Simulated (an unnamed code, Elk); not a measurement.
# Spin–orbit splittings in TiRh

```yaml
crystal:
  lattice:
    - [2.98800, 0.00000, 0.00000]
    - [0.00000, 2.98800, 0.00000]
    - [0.00000, 0.00000, 3.35000]
  atoms:
    - { symbol: Ti, position: [0.50000, 0.50000, 0.50000] }
    - { symbol: Rh, position: [0.00000, 0.00000, 0.00000] }
```

Atoms are numbered in the order listed.

The cell is COD entry 1523124, as deposited and not checked against the literature; nothing was relaxed.

Spin polarisation is left out, and whether a magnetic state lies lower isn't shown here.

Methods: DFT, PBE, all-electron APW+lo, Dirac cores, scalar-relativistic bands (Elk 11.2.3 with local patches); DFT, PBE, all-electron APW+lo, Dirac cores, scalar-relativistic bands with second-variational spin-orbit coupling (Elk 11.2.3 with local patches).

Sampling and basis: a Γ-centred 10×10×9 k mesh, Fermi–Dirac smearing of 0.0816 eV, R·Kmax = 8 on the mean sphere radius, lmax = 10, no spin polarisation; the unnamed code's LAPW agrees with Elk's plain run of this crystal in finding no gap (where the two part, Elk's levels and gaps are left out).

Levels between -4 and 3 eV, each run counted from its own valence-band top where it has a gap, else its Fermi level. Scalar levels are listed once for both spins; with the coupling every spinor state is counted. Levels near the edges of the range can cross them.

**Question.** At Γ (0.000, 0.000, 0.000) the scalar-relativistic levels are -2.45 (×2), -1.77, 0.32, 1.21, 2.51, 2.61 (×2). What are they with spin–orbit coupling?

**Answer.** -2.52 (×2), -2.40 (×2), -1.76 (×2), 0.33 (×2), 1.21 (×2), 2.50 (×2), 2.58 (×2), 2.65 (×2).

**Question.** At Z (0.000, 0.000, 0.500) the scalar-relativistic levels are -3.86, -2.27 (×2), -1.37, -1.25, -0.47, 0.77 (×2), 1.90, 2.27. What are they with spin–orbit coupling?

**Answer.** -3.86 (×2), -2.38 (×2), -2.21 (×2), -1.36 (×2), -1.25 (×2), -0.46 (×2), 0.74 (×2), 0.80 (×2), 1.90 (×2), 2.27 (×2).

Wall time with 2 atoms in the input: unnamed code, 27 s, on one thread (processor not recorded). Time covers all that its run computed. The unnamed code was a development build.
